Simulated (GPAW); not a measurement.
Runs of GPAW 26.7.0 on TiNi. It takes space group Pm-3m (No. 221, cubic). The conventional cell has a = 2.988 Å, b = 2.988 Å, c = 2.988 Å, α = 90.00°, β = 90.00°, γ = 90.00°. Ni (site symmetry m-3m) is surrounded by 8 Ti at 2.59 Å. Ti (site symmetry m-3m) is surrounded by 8 Ni at 2.59 Å. The cell comes from a database or a generator and needn't be the stable form of this composition.

| level | potentials or basis | U | k mesh | cutoff (eV) | data set | gap on the mesh (eV) | pressure (GPa) | moment (μB) |
| --- | --- | --- | --- | --- | --- | --- | --- | --- |
| PBE | GPAW PAW data sets (gpaw-data 1.2.1), pw | - | 9 × 9 × 9 | 600 | - | none | (a) | 0.00 |
| PBE | GPAW PAW data sets (gpaw-data 1.2.1), other valence, pw | - | 9 × 9 × 9 | 600 | Ni 10 | none | (b) | 0.00 |
| PBE+U | GPAW PAW data sets (gpaw-data 1.2.1), pw | Ni d U = 4 eV, Ti d U = 6 eV | 7 × 7 × 7 | 600 | - | 0.40 | 24.8 | 2.00 |
| PBE | SG15 ONCV 1.2, pw | - | 9 × 9 × 9 | 1100 | - | none | 4.3 | 0.00 |
| PBE | GPAW PAW data sets (gpaw-data 1.2.1), newer versions, pw | - | 9 × 9 × 9 | 600 | Ni v3 | none | 3.5 | 0.00 |

Alike in all rows: task single point; spin collinear, ferromagnetic start; cell as given; smearing fermi-dirac 0.05 eV.

Estimate the missing entries.

(a) 4.0; (b) -0.5.

Caveats: the stock nickel data set gives pressures a few GPa off other programs (some runs); an odd mesh through Γ misses points on the zone boundary, where band edges often lie (some runs); the U is typed as a test and isn't derived for this compound (some runs).

A gap of «none» marks a metal or a gap under the smearing width.

The runs don't all hold the same shells in valence.

Wall times with 2 atoms in the input: PBE+U single point, 61 s; PBE single point (4 runs), 59 s to 2.3 min each. They ran on one thread of Arm Neoverse V1. The times give a sense of scale, and aren't a controlled comparison. The hosts were shared with other jobs, which can slow a run.
